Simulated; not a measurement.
Write a Python script for the Python package of the program (0.2.0) that makes a frozen displacement of one atom of GdAg, space group Pm-3m. Settings (first run): PBE, PAW, cutoff 550 eV, 6×6×6 k-points, Fermi-Dirac smearing of 0.15 eV, collinear spin.

Input file `gdag.extxyz`:
```text
2
Lattice="3.653 0.0 0.0 0.0 3.653 0.0 0.0 0.0 3.653" Properties=species:S:1:pos:R:3:initial_magmoms:R:1 pbc="T T T"
Gd    1.82650000    1.82650000    1.82650000  7.00
Ag    0.00000000    0.00000000    0.00000000  0.00
```

`run_push.py`:
```python
'''Energy and force of GdAg as one atom is pushed off its site.'''

import warnings

import dft as az
import numpy as np

warnings.simplefilter('ignore', az.DeckWarning)

xtal = az.Crystal.from_extxyz('gdag.extxyz')

inverse = np.linalg.inv(np.array(xtal.lattice.vectors))
home = np.array(xtal.sites[1].position)
values = np.linspace(-0.1, 0.1, 5)
energies, pulls = [], []
for shift in values:
    moved = xtal.move(1, to=home + shift * inverse[2])
    job = (
        moved.calculation()
        .functional('pbe')
        .basis(550)
        .kpoints(6, 6, 6)
        .occupations('fermi_dirac', width=0.15)
        .spin('collinear')
        .forces()
    )
    data = job.run().report
    energies.append(data['free_energy_ev'])
    pulls.append(data['forces_ev_ang'][1][2])

# the force is minus the slope of the free energy
print('shift (A)   dE (eV)   force along z (eV/A)')
for shift, e, f in zip(values, energies, pulls):
    print(f'{shift:8.3f} {e - energies[2]:10.5f} {f:12.4f}')
print(f'stiffness from energies {2 * np.polyfit(values, energies, 2)[0]:.3f}, from forces {-np.polyfit(values, pulls, 1)[0]:.3f} eV/A^2')
```

`python run_push.py` gives:
```text
shift (A)   dE (eV)   force along z (eV/A)
  -0.100    0.01379       0.2757
  -0.050    0.00345       0.1379
   0.000    0.00000       0.0000
   0.050    0.00345      -0.1379
   0.100    0.01379      -0.2757
stiffness from energies 2.757, from forces 2.757 eV/A^2
```

The curvature of the energy gives 2.757 eV/Å² and the slope of the force 2.757 eV/Å², a positive curvature.

What to keep in mind:
- Open f shells: without a Hubbard U, without spin-orbit coupling; the state reached hangs on the start and needn't be the lowest.
- The mesh is modest for a metal, so energies can be off by several to tens of meV an atom and pressures by half a GPa or more; differences at equal mesh fare better.
- In a metal a curvature from energy changes of a few meV or less hangs on mesh and smearing, in size and even in sign.
- The structure is a deposited one; some such entries were measured under pressure or heat, so a shift against it needn't be the functional's error alone.
- All periodic images of the atom move with it, so the curvature is one diagonal element of the zone-centre force constants and no normal mode; a positive value doesn't exclude soft modes in which several atoms move.
- Run time: 82 s on 1 thread of Arm Neoverse V2 (shared host), peak memory 0.54 GiB.

(Lines on the test bed's own set-up are left out of the output.)
